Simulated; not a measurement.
BaAs2Ru2: band structure with RPBE

Crystal: BaAs2Ru2.

```
Ba Ru As
1.0
    -2.08560    2.08560    6.21246
     2.08560   -2.08560    6.21246
     2.08560    2.08560   -6.21246
Ba Ru As
1 2 2
Direct
  0.00000 0.00000 0.00000
  0.25000 0.75000 0.50000
  0.75000 0.25000 0.50000
  0.34863 0.34863 0.00000
  0.65137 0.65137 0.00000
```

The cell is a database's computed one.

```
Program                             : unnamed code
Task                                : band structure
Functional                          : RPBE
Potentials or basis                 : built-in PAW
Cutoff                              : 420 eV (not typed: the program's choice for these potentials)
k mesh                              : 9 × 9 × 9
Occupations                         : fermi-dirac, width 0.05 eV
Spin                                : no spin polarisation
Path                                : [["G", "X", "Y", "S", "G", "Z", "S1", "N", "P", "Y1", "Z"], ["X", "P"]]
Points for each segment of the path : 14
```

| Quantity | Value |
| --- | --- |
| Pressure | 4.0 GPa |
| Largest force | 0.519 eV/Å |
| Band gap on the k mesh | none (metal or under the smearing width) |

Forces in eV/Å, atoms in the order of the input:
```
Ba   0.000  0.000  0.000
Ru   0.000  0.000  0.000
Ru   0.000  0.000  0.000
As   0.000  0.000  0.519
As   0.000  0.000 -0.519
```

Stress tensor (GPa, compression positive):
```
4.42 0.00 0.00
0.00 4.42 0.00
0.00 0.00 3.07
```

Levels at the corners of the path, in eV from the Fermi level:
```tsv
point	band 32	band 33	band 34	band 35	band 36	band 37	band 38	band 39	band 40	band 41
Γ	-1.12	-0.96	-0.24	-0.08	-0.08	0.51	1.16	2.33	3.10	3.10
X	-2.23	-2.14	-1.20	-1.01	-0.63	-0.62	-0.29	1.39	1.45	4.10
Y	-2.20	-2.18	-1.13	-1.11	-0.64	-0.43	-0.26	1.42	1.46	4.18
S	-1.84	-1.69	-1.66	-1.40	-0.49	0.98	1.35	2.28	2.38	2.65
Γ	-1.12	-0.96	-0.24	-0.08	-0.08	0.51	1.16	2.33	3.10	3.10
Z	-1.56	-0.23	-0.17	0.29	0.29	0.49	1.16	1.63	3.22	3.22
S1	-1.84	-1.69	-1.66	-1.40	-0.49	0.98	1.35	2.28	2.38	2.65
N	-2.00	-1.83	-1.74	-1.16	-0.97	1.15	1.29	1.92	2.64	3.01
P	-2.38	-2.13	-1.20	-0.65	-0.65	-0.62	-0.62	1.43	1.43	4.54
Y1	-2.20	-2.18	-1.13	-1.11	-0.64	-0.43	-0.26	1.42	1.46	4.18
Z	-1.56	-0.23	-0.17	0.29	0.29	0.49	1.16	1.63	3.22	3.22
X	-2.23	-2.14	-1.20	-1.01	-0.63	-0.62	-0.29	1.39	1.45	4.10
P	-2.38	-2.13	-1.20	-0.65	-0.65	-0.62	-0.62	1.43	1.43	4.54
```

Wall time 6.2 s on 2 threads of AMD EPYC 9R45 96-Core Processor (Zen 5) (shared host), peak memory 0.7 GiB.

Caveat: spin-orbit coupling is left out, which moves the levels of the heavy elements; the PAW data sets come from PBE, with cores solved anew for the run's functional, which leaves a small shift of forces and pressure.
